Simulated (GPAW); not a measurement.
Here is a GPAW 26.7.0 calculation.

File run.py:

```python
from ase.dft.bandgap import bandgap
from ase.io import read, write
from ase.units import GPa
from gpaw import GPAW, PW

atoms = read('DyN.cif')
atoms.set_initial_magnetic_moments([6.0, 0.0])

calc = GPAW(mode=PW(650),
            xc='MGGA_X_R2SCAN+MGGA_C_R2SCAN',
            kpts={'size': (8, 8, 8), 'gamma': True},
            occupations={'name': 'fermi-dirac', 'width': 0.05},
            nbands=26,
            maxiter=120,
            txt='gpaw.txt')
atoms.calc = calc
energy = atoms.get_potential_energy()
forces = atoms.get_forces()
stress = atoms.get_stress()
calc.write('gs.gpw')
write('result.traj', atoms)
print(f'Energy: {energy:.6f} eV')
print('Forces (eV/A):')
print(forces.round(4))
print('Stress (GPa):', (stress / GPa).round(3))
print('Moments:', calc.get_magnetic_moments().round(3))
print('Fermi level:', round(calc.get_fermi_level(), 4), 'eV')
print(f'Gap: {bandgap(calc)[0]:.4f} eV, direct: {bandgap(calc, direct=True)[0]:.4f} eV')
```

The input DyN.cif:

```cif
data_DyN
_cell_length_a 3.46835876
_cell_length_b 3.46835876
_cell_length_c 3.46835876
_cell_angle_alpha 60.00000000
_cell_angle_beta 60.00000000
_cell_angle_gamma 60.00000000
_space_group_name_H-M_alt 'P1'
_space_group_name_Hall 'P 1'
_space_group_IT_number 1
loop_
_space_group_symop_operation_xyz
'x,y,z'
loop_
_atom_site_label
_atom_site_type_symbol
_atom_site_symmetry_multiplicity
_atom_site_Wyckoff_symbol
_atom_site_fract_x
_atom_site_fract_y
_atom_site_fract_z
_atom_site_occupancy
Dy1 Dy 1 a 0.0000000000 0.0000000000 0.0000000000 1
N1 N 1 a 0.5000000000 0.5000000000 0.5000000000 1
```

Potentials or basis: GPAW PAW data sets (gpaw-data 1.2.1), pw.

The run is started by

```console
$ OMP_NUM_THREADS=1 python run.py
```

Question: Predict the pressure.

Answer: -7.1 GPa.

Question: Predict the net moment.

Answer: 5.03 μB per cell.

Question: Predict the site moments.

Answer: Dy +4.94; N +0.01 μB.

Caveat: the cutoff is short for stress and forces, so pressures can be off by a GPa or more; one-centre terms of the f shell are cut off; the magnetic or orbital state may not be the lowest; the PAW data sets were made with another functional, which shifts forces and pressure a little; spin-orbit coupling is left out, which moves the levels of the heavy elements; without U or exact exchange the f levels are misplaced, which can close gaps and shift moments and volumes. The state reached can hang on the start; a lower one may exist.

Cost: the r2SCAN single point behind this (2 atoms in its input) took 2.6 min (wall time) on one thread of Arm Neoverse V2. The host was shared, so the time is rough.
